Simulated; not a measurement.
EuFe2As2:

```
Eu As Fe
1.0
     0.00000    2.77730    6.02950
     2.74915    0.00000    6.02950
     2.74915    2.77730    0.00000
Eu As Fe
1 2 2
Direct
  0.00000 0.00000 0.00000
  0.63680 0.63680 0.36320
  0.36320 0.36320 0.63680
  0.25000 0.25000 0.25000
  0.75000 0.75000 0.75000
```

| Item | Value |
| --- | --- |
| Program | unnamed code |
| Task | relaxation of cell and atoms |
| Functional | PBE |
| Dispersion | D3(BJ) |
| Potentials or basis | built-in PAW |
| Cutoff | 420 eV (not typed: the program's choice for these potentials) |
| k mesh | 7 × 7 × 7 |
| Occupations | fermi-dirac, width 0.05 eV |
| Spin | collinear spin, ferromagnetic start |
| Starting moments | [7.0, 0.0, 0.0, 3.0, 3.0] μB |

At the start: volume 18.41 Å³/atom.

Problem. Where does the relaxation end?

Solution. It ends after 9 steps and the volume is 16.13 Å³/atom (-12.4 %); space group I4/mmm (No. 139, to 0.05 Å); moment 6.79 μB per cell.

Step by step:
```
step  energy change (eV)  largest force (eV/Å)  volume (Å³)
   1              0.0000                0.7651        92.07
   2             -0.2434                0.8308        82.49
   3             -0.3141                0.1810        83.01
   4             -0.3806                0.1990        82.35
   5             -0.4295                0.4989        81.58
   6             -0.4487                0.0996        81.04
   7             -0.4501                0.0070        80.59
   8             -0.4501                0.0003        80.65
   9             -0.4466                0.0001        80.65
```

Final structure:
```
CELL_PARAMETERS angstrom
0.00000 2.79018 5.18010
2.79012 0.00000 5.18010
2.79012 2.79018 0.00000
ATOMIC_POSITIONS crystal
Eu 0.00000 0.00000 0.00000
As 0.63692 0.63692 0.36308
As 0.36308 0.36308 0.63692
Fe 0.25000 0.25000 0.25000
Fe 0.75000 0.75000 0.75000
```

Caveat: the plane-wave basis is chosen anew once the cell has moved, so the energies of steps on either side of that aren't comparable; the volume moved by -12 % from the deposited cell, more than functionals usually miss; without U or exact exchange the f levels are misplaced, which can close gaps and shift moments and volumes; only a ferromagnetic start was run, and an antiferromagnetic order may lie lower in energy; pairwise dispersion overbinds metals, which lowers pressure and volume.

Timing: the PBE+D3(BJ) cell relaxation behind this (5 atoms in its input) needed 88 s on 2 threads of AMD EPYC 9R45 (Zen 5), with a peak memory of 1 GiB. The command was `dft run input.yaml --threads 2 --pin off --max-ram 5632MiB --backend cpu --events-out ev --progress --plain --runs-dir out`. The host was shared, and the program was a development build.
